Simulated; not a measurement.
A first try at a convergence test of the plane-wave cutoff of HgTe, space group I-4m2, using the program's Python interface.

At the Python prompt:
```pycon
>>> import warnings
>>> import dft as az
>>> import numpy as np
>>> import pandas as pd
>>> config = {
...     "functional": "pbesol",
...     "occupations": "Fixed",
... }
>>> warnings.simplefilter("ignore", az.DeckWarning)
>>> vectors = np.array([
...     [-3.045603, 3.045603, 1.55941],
...     [3.045603, -3.045603, 1.55941],
...     [3.045603, 3.045603, -1.55941],
... ])
>>> structure = (
...     az.Lattice.of(vectors)
...     .atom("Hg", [0.25, 0.75, 0.5])
...     .atom("Te", [0.0, 0.0, 0.0])
... )
>>> setup = (
...     structure.calculation()
...     .functional(config["functional"])
...     .kpoints(6)
...     .occupations(config["occupations"])
... )
>>> rows = []
>>> for value in [250, 325, 400, 475, 550]:
...     data = setup.basis(value).run(threads=1).report
...     rows.append((value, data["free_energy_ev"] / len(data["lattice"]["sites"]), data["n_iterations"], data["n_pw"]))
...
RunWarning: iter 1: σ=0 fill of 18 bands saw a band overlap (occupied 12.4068 eV > unoccupied 8.5280 eV) — on an unconverged iterate often a transient of an unconverged empty band; one that stands at the close is told there (band_overlap_at_count); if the run [...]
RunWarning: a fill by count may have filled part of one level: at k-index 15 the highest filled band, 9.720834 eV, and the lowest empty band, 9.720834 eV, stand 9.734e-13 eV apart, within the solve's uncertainty, 3.162e-4 eV. If they are one level, whatever [...]
RunWarning: the bands overlap at the fill by count (18 filled at each k-point of a channel): the highest filled level, 12.343113 eV at k-index 3, stands 3.8560 eV over the lowest empty one, 8.487118 eV at k-index 25, so that a fill of the lowest levels lies [...]
>>> table = pd.DataFrame(rows, columns=["cutoff (eV)", "F/atom (eV)", "iterations", "plane waves"])
>>> table.round(5)
   cutoff (eV)  F/atom (eV)  iterations  plane waves
0          250 -10283.46073           7          501
1          325 -10284.54425           6          781
2          400 -10284.56351           6         1041
3          475 -10284.56481           6         1357
4          550 -10284.56510           6         1689
>>> for row in rows[:-1]:
...     shift = 1000 * (row[1] - rows[-1][1])
...     print(f"{row[0]}: {shift:+.2f} meV/atom" + ("  (within 1 meV)" if abs(shift) < 1 else ""))
...
250: +1104.37 meV/atom
325: +20.85 meV/atom
400: +1.59 meV/atom
475: +0.29 meV/atom  (within 1 meV)
```

No error stopped it. What is wrong with the input all the same?

The fault: fixed occupations, though the bands overlap at this level of theory. The correction:

```diff
--- before
+++ after
@@
     "functional": "pbesol",
-    "occupations": "Fixed",
+    "occupations": "fermi_dirac",
+    "width_ev": 0.05,
 }
@@
     .kpoints(6)
-    .occupations(config["occupations"])
+    .occupations(config["occupations"], width=config["width_ev"])
 )
```

At the Python prompt:
```pycon
[earlier lines as before]
>>> config = {
...     "functional": "pbesol",
...     "occupations": "fermi_dirac",
...     "width_ev": 0.05,
... }
>>> warnings.simplefilter("ignore", az.DeckWarning)
>>> vectors = np.array([
...     [-3.045603, 3.045603, 1.55941],
...     [3.045603, -3.045603, 1.55941],
...     [3.045603, 3.045603, -1.55941],
... ])
>>> structure = (
...     az.Lattice.of(vectors)
...     .atom("Hg", [0.25, 0.75, 0.5])
...     .atom("Te", [0.0, 0.0, 0.0])
... )
>>> setup = (
...     structure.calculation()
...     .functional(config["functional"])
...     .kpoints(6)
...     .occupations(config["occupations"], width=config["width_ev"])
... )
>>> rows = []
>>> for value in [250, 325, 400, 475, 550]:
...     data = setup.basis(value).run(threads=1).report
...     rows.append((value, data["free_energy_ev"] / len(data["lattice"]["sites"]), data["n_iterations"], data["n_pw"]))
...
>>> table = pd.DataFrame(rows, columns=["cutoff (eV)", "F/atom (eV)", "iterations", "plane waves"])
>>> table.round(5)
   cutoff (eV)  F/atom (eV)  iterations  plane waves
0          250 -10283.58643           7          501
1          325 -10284.67147           7          781
2          400 -10284.69086           7         1041
3          475 -10284.69216           7         1357
4          550 -10284.69245           7         1689
>>> for row in rows[:-1]:
...     shift = 1000 * (row[1] - rows[-1][1])
...     print(f"{row[0]}: {shift:+.2f} meV/atom" + ("  (within 1 meV)" if abs(shift) < 1 else ""))
...
250: +1106.01 meV/atom
325: +20.98 meV/atom
400: +1.59 meV/atom
475: +0.29 meV/atom  (within 1 meV)
```

Caveats:
- For a metal this k-point mesh is coarse: on a finer one energies can move by several to tens of meV an atom and pressures by half a GPa or more, differences at one mesh by less.
- Spin-orbit coupling, which matters for elements this heavy, is left out.
- This cell is a computed structure, which may not be the phase found in nature.
- Shifts are counted from the last row, which is itself no proven limit.
- The script silences the warnings on its input, which a real study should read.
- Timing: 16 s on 1 thread of Arm Neoverse V1, on a shared host, peak memory 0.48 GiB.
